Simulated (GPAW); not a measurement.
Runs of GPAW 26.7.0 on TaTi3. The structure is cubic, space group Fm-3m (No. 225). Conventional cell: a = 6.533 Å, b = 6.533 Å, c = 6.533 Å, α = 90.00°, β = 90.00°, γ = 90.00°. Ta (site symmetry m-3m) is surrounded by 8 Ti at 2.83 Å. Ti (site symmetry m-3m) has 8 Ti at 2.83 Å as nearest neighbours. Ti (site symmetry -43m) has 4 Ti at 2.83 Å and 4 Ta at 2.83 Å as nearest neighbours. The cell comes from a database or a generator and needn't be the stable form of this composition.

| level | gap on the mesh (eV) | pressure (GPa) | relaxed volume (Å³/atom) |
| --- | --- | --- | --- |
| PBEsol+D3(BJ) | none | 0.0 | 15.93 |
| PBEsol+D4 | none | 0.2 | (a) |
| PBEsol | none | 0.1 | 16.70 |
| PBEsol+D3 | none | 0.0 | 16.07 |
| PBEsol+D3(BJ)+ATM | none | 0.0 | 16.07 |

Alike in all rows: task relaxation of cell and atoms; potentials or basis PAW data sets generated in the run's folder for this functional, pw; no spin polarisation; cell relaxed; k mesh 7 × 7 × 7; cutoff (eV) 600; smearing fermi-dirac 0.05 eV.

Q: Estimate the missing entries.

A: (a) 16.52.

Caveats: the real-space grid changes only in steps as the cell moves; pairwise dispersion overbinds metals, which lowers pressure and volume (some runs).

A k mesh can miss the band edges, and the runs leave out spin-orbit coupling on Ta.

A gap of «none» marks a metal or a gap under the smearing width.

Cost: 5 timed runs behind this (inputs of 4 atoms) needed 2.6 to 4.7 min of wall time each (median 3.3 min), on one thread of Arm Neoverse V2. For example: PBEsol cell relaxation, 2.6 min; PBEsol+D3 cell relaxation, 3.3 min; PBEsol+D3(BJ) cell relaxation, 3.3 min; PBEsol+D4 cell relaxation, 4.7 min. This isn't a like-for-like benchmark. The hosts were shared with other jobs.
